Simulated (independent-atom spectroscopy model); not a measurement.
## Electron backscattering and penetration of Sn₄Pt

Material: Sn₄Pt, density 9.51 g/cm³ (from a cell in the Crystallography Open Database). Monte Carlo simulation with 6000 electron tracks, free-atom Dirac elastic cross sections and the Joy-Luo stopping power; no straggling, secondaries or channelling.

Beam tilt 70° from the normal.

```
beam (keV)  backscatter coefficient  mean exit energy / beam energy  depth holding 99 % of tracks (nm)  median deposition depth (nm)  radius holding 90 % of exits (nm)
        15                     0.67                            0.84                                560                           140                                320
        20                     0.66                            0.85                                900                           230                                500
        50                     0.68                            0.86                               4000                          1100                               2100
```

Run: 1.8 s of CPU time on 1 thread of Intel(R) Xeon(R) Processor @ 2.60GHz (shared host), peak memory 0.87 GiB.
